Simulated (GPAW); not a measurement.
# AgI (F-43m) in GPAW: further runs, part 2 of 2

GPAW 26.7.0. Earlier steps stand in the parts before.

### 6 Density of states, PBE+U

File run.py:

```python
import numpy as np
from ase import Atoms
from ase.dft.bandgap import bandgap
from ase.io import write
from ase.units import GPa
from gpaw import GPAW, PW

atoms = Atoms(['I', 'Ag'],
              cell=[[0.0, 3.2365, 3.2365],
                    [3.2365, 0.0, 3.2365],
                    [3.2365, 3.2365, 0.0]],
              scaled_positions=[[0.75, 0.75, 0.75],
                                [0.0, 0.0, 0.0]],
              pbc=True)

calc = GPAW(mode=PW(600),
            xc='PBE',
            kpts={'size': (7, 7, 7), 'gamma': True},
            occupations={'name': 'fermi-dirac', 'width': 0.05},
            setups={'Ag': ':d,8.0'},
            nbands=23,
            convergence={'density': 1e-05, 'energy': 1e-05},
            maxiter=150,
            txt='gpaw.txt')
atoms.calc = calc
energy = atoms.get_potential_energy()
forces = atoms.get_forces()
stress = atoms.get_stress()
calc.write('gs.gpw')
write('result.traj', atoms)
print(f'Energy: {energy:.6f} eV')
print('Forces (eV/A):')
print(forces.round(4))
print('Stress (GPa):', (stress / GPa).round(3))
print('Fermi level:', round(calc.get_fermi_level(), 4), 'eV')
print(f'Gap: {bandgap(calc)[0]:.4f} eV, direct: {bandgap(calc, direct=True)[0]:.4f} eV')

dense = calc.fixed_density(kpts={'size': (10, 10, 10), 'gamma': True}, update_fermi_level=True,
                           nbands=37, convergence={'bands': 'CBM+6.0', 'eigenstates': 1e-6}, txt='dos.txt')
ef = dense.get_fermi_level()
dos = dense.dos(shift_fermi_level=False)
energies = np.linspace(ef - 14, ef + 6, 401)
spins = [None]
columns = [energies] + [dos.raw_dos(energies, spin=s, width=0.2) for s in spins]
for symbol, l in [('Ag', 0), ('Ag', 1), ('Ag', 2), ('I', 0), ('I', 1), ('I', 2)]:
    for s in spins:
        columns.append(sum(dos.raw_pdos(energies, a=a.index, l=l, spin=s, width=0.2)
                           for a in atoms if a.symbol == symbol))
np.savetxt('dos.dat', np.array(columns).T, fmt='%.4f')
print('Fermi level on the dense mesh:', round(ef, 4), 'eV')
```

Potentials or basis: GPAW PAW data sets (gpaw-data 1.2.1), pw.

The run is started by

```bash
$ OMP_NUM_THREADS=1 python run.py
```

gpaw.txt:

```text
__  _  _
 | _ |_)|_||  |
 |__||  | ||/\| - 26.7.0

Input parameters:
  mode=PW(ecut=600.0),
  convergence={'density': 1e-05, 'energy': 1e-05},
  kpts=MonkhorstPack(size=(7, 7, 7), gamma=True),
  maxiter=150,
  nbands=23,
  occupations=Occupations(name='fermi-dirac', width=0.05),
  setups={'Ag': ':d,8.0'},
  xc=XC(name='PBE')

Diagonalizing LCAO Hamiltonian
Converting LCAO to pw mode

                      I

       Ag

Atoms  # Å, Bohr magnetons
|   | symbol |        x |        y |        z |    initial magnetic moments |
|---|--------|----------|----------|----------|-----------------------------|
| 0 |      I | 4.854750 | 4.854750 | 4.854750 | ( 0.0000,  0.0000,  0.0000) |
| 1 |     Ag | 0.000000 | 0.000000 | 0.000000 | ( 0.0000,  0.0000,  0.0000) |

Unit cell  # Å
| periodic |        x |        y |        z |  lengths |    angles |
|----------|----------|----------|----------|----------|-----------|
|      yes | 0.000000 | 3.236500 | 3.236500 | 4.577102 | 60.000000 |
|      yes | 3.236500 | 0.000000 | 3.236500 | 4.577102 | 60.000000 |
|      yes | 3.236500 | 3.236500 | 0.000000 | 4.577102 | 60.000000 |

Number of symmetries: 24
Symmetry operations  # r_c * U_cc + t_c -> r_c
|    | kind |            matrix            |
|----|------|------------------------------|
|  0 |  E   |  1, 0, 0,  0, 1, 0,  0, 0, 1 |
|  1 |  σ   |  1, 0, 0,  0, 0, 1,  0, 1, 0 |
|  2 |  σ   |  1, 0,-1,  0, 1,-1,  0, 0,-1 |
|  3 |  C3  |  1, 0,-1,  0, 0,-1,  0, 1,-1 |
|  4 |  C3  |  1,-1, 0,  0,-1, 1,  0,-1, 0 |
|  5 |  σ   |  1,-1, 0,  0,-1, 0,  0,-1, 1 |
|  6 |  σ   |  0, 1, 0,  1, 0, 0,  0, 0, 1 |
|  7 |  C3  |  0, 1, 0,  0, 0, 1,  1, 0, 0 |
|  8 |  C2  |  0, 1,-1,  1, 0,-1,  0, 0,-1 |
|  9 |  S4  |  0, 1,-1,  0, 0,-1,  1, 0,-1 |
| 10 |  C3  |  0, 0, 1,  1, 0, 0,  0, 1, 0 |
| 11 |  σ   |  0, 0, 1,  0, 1, 0,  1, 0, 0 |
| 12 |  S4  |  0, 0,-1,  1, 0,-1,  0, 1,-1 |
| 13 |  C3  |  0, 0,-1,  0, 1,-1,  1, 0,-1 |
| 14 |  S4  |  0,-1, 1,  1,-1, 0,  0,-1, 0 |
| 15 |  C2  |  0,-1, 1,  0,-1, 0,  1,-1, 0 |
| 16 |  C3  |  0,-1, 0,  1,-1, 0,  0,-1, 1 |
| 17 |  S4  |  0,-1, 0,  0,-1, 1,  1,-1, 0 |
| 18 |  S4  | -1, 1, 0, -1, 0, 1, -1, 0, 0 |
| 19 |  C3  | -1, 1, 0, -1, 0, 0, -1, 0, 1 |
| 20 |  C3  | -1, 0, 1, -1, 1, 0, -1, 0, 0 |
| 21 |  S4  | -1, 0, 1, -1, 0, 0, -1, 1, 0 |
| 22 |  σ   | -1, 0, 0, -1, 1, 0, -1, 0, 1 |
| 23 |  C2  | -1, 0, 0, -1, 0, 1, -1, 1, 0 |

BZ-sampling:
  Number of BZ points: 343
  Number of IBZ points: 20

  Monkhorst-Pack size: [7, 7, 7]
  Monkhorst-Pack shift: [0, 0, 0]

K-points  # in reciprocal-cell coordinates
|     |                                coordinates |     weight |
|-----|--------------------------------------------|------------|
|   0 | (  0.00000000,   0.00000000,   0.00000000) | 0.00291545 |
|   1 | (  0.14285714,   0.14285714,   0.00000000) | 0.01749271 |
|   2 | (  0.14285714,   0.14285714,   0.14285714) | 0.02332362 |
[... 79 lines left out ...]
    |   5p |  0.000 |      -0.738 |    1.328 |
    |   4d | 10.000 |      -7.446 |    1.180 |
    |    s |        |      22.811 |    1.286 |
    |    d |        |      19.766 |    1.180 |

    Using partial waves for Ag as LCAO basis

Reference energy: -338138.622020  # eV

eigensolver:
  PPCG
  Converge bands: occupied
  niter=2

density mixing:
  MSR1-Mixer
  Pratt-step length: 0.05
  Maximum mixing coefficient: 0.75
  Old densities: 10
  SVD Regularization: 0.005
  Good broyden scale: 1.0
  Trust region scale: 1.0
  Backstep threshold: 4.0
  History deletion threshold: 6.0
  Fourier metric: weight=20.0, sigma=0.015

occupation numbers:
  Fermi-Dirac:
    width: 0.0500  # eV

poisson solver:
  ecut: 4800.0  # eV

xc functional:
  name: PBE with 2 nearest neighbor stencil

convergence criteria:
[... 6 lines left out ...]
|iter     | |      energy | eigst |  dens |
|---------|-|-------------|-------|-------|
|iter:   1| |   -5.195910 | -0.36 |       |
|iter:   2| |   -5.169585 | -2.68 | -1.49 |
|iter:   3| |   -5.081476 | -2.58 | -1.53 |
|iter:   4| |   -5.082191 | -3.75 | -2.20 |
|iter:   5| |   -5.083420 | -4.33 | -2.42 |
|iter:   6| |   -5.083482 | -5.48 | -3.12 |
|iter:   7| |   -5.083484c| -7.22 | -3.72 |
|iter:   8| |   -5.083484c| -7.82c| -4.71 |
|iter:   9| |   -5.083484c| -8.33c| -5.25c|

Converged in 9 steps
Energy contributions relative to reference atoms: (reference = -338138.622020)

Energy contributions:
  Kinetic:          54.124509
  Coulomb:         -47.893414
  Zero:             -0.383113
  External:          0.000000
  Xc:              -10.931466
  Entropy:          -0.000000
  Spinorbit:         0.000000
  ----------------------------
  Free energy:      -5.083484
  Extrapolated:     -5.083484

dipole moment: (-14.656731, -14.656731, -14.656731)  # |e|*Ang

Fermi level: 3.400
Eigenvalues  # (at kpt = [0.000, 0.000, 0.000])
| band index |      eig [eV] | occ [0-2] |
|------------|---------------|-----------|
|          0 |       -48.877 |     2.000 |
|        ... |               |           |
|          4 |        -3.140 |     2.000 |
|          5 |        -3.140 |     2.000 |
|          6 |        -3.140 |     2.000 |
|          7 |        -2.512 |     2.000 |
|          8 |        -2.512 |     2.000 |
|          9 |         2.452 |     2.000 |
[... 8 lines left out ...]
|         18 |        13.063 |     0.000 |
|         19 |        14.323 |     0.000 |
|        ... |               |           |
|         22 |        16.602 |     0.000 |

Gap: 2.275 eV
Transition (v -> c):
  (s=0, k=0, n=11, [0.00, 0.00, 0.00]) -> (s=0, k=0, n=12, [0.00, 0.00, 0.00])
No difference between direct/indirect transitions

Forces  # eV/Ang
|        x |        y |        z |
|----------|----------|----------|
| -0.00000 |  0.00000 |  0.00000 |  # I    0
|  0.00000 | -0.00000 | -0.00000 |  # Ag   1

Stress tensor  # eV/Ang^3
|         x |         y |         z |
|-----------|-----------|-----------|
| -0.026136 | -0.000000 |  0.000000 |
| -0.000000 | -0.026136 |  0.000000 |
|  0.000000 |  0.000000 | -0.026136 |

# Writing to gs.gpw (mode='')
```

stdout:

```text
Energy: -5.083484 eV
Forces (eV/A):
[[-0.  0.  0.]
 [ 0. -0. -0.]]
Stress (GPa): [-4.188 -4.188 -4.188  0.     0.    -0.   ]
Fermi level: 3.4 eV
Gap: 2.2749 eV, direct: 2.2749 eV
Fermi level on the dense mesh: 3.4 eV
```

dos.txt:

```text
Diagonalizing LCAO Hamiltonian
Converting LCAO to pw mode
convergence criteria:
- Maximum integral of absolute [eigenst]ate change: 1e-06 eV^2 / valence electron
maximum number of iterations: 150

SCF iterations
|iter     | |      energy | eigst |  dens |
|---------|-|-------------|-------|-------|
|iter:   1| |             | +0.68 |       |
|iter:   2| |             | -1.22 |       |
|iter:   3| |             | -3.53 |       |
|iter:   4| |             | -5.62 |       |
|iter:   5| |             | -6.44c|       |
SCF steps: 5
  __  _  _
 | _ |_)|_||  |
 |__||  | ||/\| - 26.7.0

Input parameters:
  mode=PW(ecut=600.0),
  convergence={'bands': 'CBM+6.0', 'eigenstates': 1e-06},
  gpts=array([27, 27, 27]),
  kpts=MonkhorstPack(size=(10, 10, 10), gamma=True),
  maxiter=150,
  nbands=37,
  occupations=Occupations(name='fermi-dirac', width=0.05),
  setups={'Ag': ':d,8.0'},
  xc=XC(name='PBE')
```

What came out:

- Free energy: -5.0835 eV
- Pressure: 4.2 GPa
- Band gap on the k mesh: 2.27 eV, direct

States per cell in windows of 1 eV (zero at the valence-band top; states under -8 eV left out):
```tsv
from (eV)	total
-8.0	0.00
-7.0	0.00
-6.0	6.96
-5.0	3.04
-4.0	0.60
-3.0	1.21
-2.0	2.45
-1.0	1.72
0.0	0.02
1.0	0.00
2.0	0.03
3.0	0.37
4.0	1.46
5.0	1.23
```

Caveat: spin-orbit coupling is left out, which moves the levels of the heavy elements.

### 7 Overview

```tsv
U	gap on the mesh (eV)	pressure (GPa)
Ag d U = 3 eV	1.74	3.2
Ag d U = 4 eV	1.86	3.4
Ag d U = 5 eV	1.97	3.6
Ag d U = 6 eV	2.08	3.8
Ag d U = 8 eV	2.27	4.2
```

Alike in all rows: task density of states; level PBE+U; potentials or basis GPAW PAW data sets (gpaw-data 1.2.1), pw; no spin polarisation; cell as given; k mesh 7 × 7 × 7; cutoff (eV) 600; smearing fermi-dirac 0.05 eV.

On the cell as given the gap runs from 1.74 eV (PBE+U) to 2.27 eV (PBE+U).

Caveats: spin-orbit coupling is left out, which moves the levels of the heavy elements.

Total energies depend on the potentials used, so only differences within one code and one set of settings carry meaning.
